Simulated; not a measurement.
Is this AlBW structure stable?

It was relaxed at this level from a cell as deposited in COD.

Level of theory: DFT PBE, scalar-relativistic, plane waves, PAW. Cutoff 420 eV, Γ-centred 12×12×12 mesh (6-atom cell), Gaussian smearing of 0.10 eV, no spin polarisation.

Space group Cmcm (No. 63). a = 3.220 Å, b = 13.995 Å, c = 3.122 Å, α = 90.00°, β = 90.00°, γ = 90.00°
| atom | site | symmetry | x | y | z |
| --- | --- | --- | --- | --- | --- |
| Al | 4c | m2m | 0.0000 | 0.3001 | 0.2500 |
| B | 4c | m2m | 0.0000 | 0.4659 | 0.2500 |
| W | 4c | m2m | 0.5000 | 0.4099 | 0.7500 |

The zero of energy is the elements' standard structures at the same level; no fitted shifts are applied.

Question: These tests were run: energy against the elements; random kick, then relaxation without symmetry; phonons at Γ. What do they show?

Answer:

```tsv
test	result
energy against the elements	−0.30 eV/atom
random kick, then relaxation without symmetry	returns
phonons at Γ	lowest optical mode 129 cm⁻¹
```

It fails none of these tests. Competing phases weren't compared here. Phonons away from Γ weren't computed.

Spin–orbit coupling, which can matter for W, is left out. The kick test ran on a coarse mesh. The run for the phonons used a 12×12×12 k mesh and Fermi–Dirac smearing of 0.15 eV.

Wall times, where recorded: PBE single point (6 atoms), 5.7 s; PBE cell relaxation (2 runs, 6 atoms), 34 s to 2.3 min each; PBE phonon run, 20 min. They ran on one thread of AMD EPYC 7R43 (Zen 3). This isn't a like-for-like benchmark. The hosts were shared with other jobs. The program was a development build.
